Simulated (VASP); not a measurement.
# AlP: relaxation of the cell

AlP, F-43m (no. 216), 2 atoms in the cell. PBE; PAW potentials P, Al (PBE set).

## Input

INCAR.step1:
```
PREC     = Accurate       # precision mode
ENCUT    = 460            # plane-wave cutoff, eV
EDIFF    = 1E-8           # SCF threshold, eV
ISMEAR   = 0              # smearing method
SIGMA    = 0.02           # smearing width, eV
LREAL    = F              # projectors in reciprocal space
LASPH    = T              # aspherical terms in the spheres
ALGO     = Normal         # electronic algorithm
NELM     = 120            # most SCF steps
LWAVE    = F              # write WAVECAR
LCHARG   = F              # write CHGCAR
GGA      = PE             # functional
IBRION   = 2              # ionic algorithm
ISIF     = 3              # what is computed and relaxed
NSW      = 60             # ionic steps
EDIFFG   = -0.005         # ionic threshold
KPAR     = 2             
```

INCAR.step2, as INCAR.step1 but for:
```
- IBRION = 2
- EDIFFG = -0.005
+ IBRION = 1
+ EDIFFG = -0.001
```

KPOINTS:
```
k-points
0
Gamma
  10 10 10
```

POSCAR.step1:
```
AlP
1.0
    0.0000000000      2.7255000000      2.7255000000
    2.7255000000      0.0000000000      2.7255000000
    2.7255000000      2.7255000000      0.0000000000
P Al
1 1
Direct
    0.7500000000      0.7500000000      0.7500000000
    0.0000000000      0.0000000000      0.0000000000
```

Commands (each step's output is kept before the next begins):
```
cat potpaw_PBE.64/P/POTCAR potpaw_PBE.64/Al/POTCAR > POTCAR
cp INCAR.step1 INCAR
cp POSCAR.step1 POSCAR
mpirun -np 2 vasp_std > vasp.out
cp CONTCAR POSCAR
cp INCAR.step2 INCAR
mpirun -np 2 vasp_std > vasp.out
```

## Result

- Volume (A^3): 41.720
- Pressure left (GPa): 0.00
- Ionic steps: 4
- SCF steps in all: 50

Ionic steps (each pass sets up its plane waves anew for its first cell):

| Pass | Step | Energy (eV) | Volume (A^3/atom) | Pressure (GPa) | SCF steps |
|---|---|---|---|---|---|
| 1 | 1 | -10.36753 | 20.2460 | 2.63 | 15 |
| 1 | 2 | -10.37393 | 21.2370 | -1.42 | 10 |
| 1 | 3 | -10.37735 | 20.8598 | 0.00 | 10 |
| 2 | 4 | -10.37750 | 20.8598 | 0.00 | 15 |

The volume after each pass is 20.8598, 20.8598 A^3/atom.

VASP 6.6.1 took 20 s on 2 cores (AMD EPYC 9R45 (Zen 5)), a shared host.
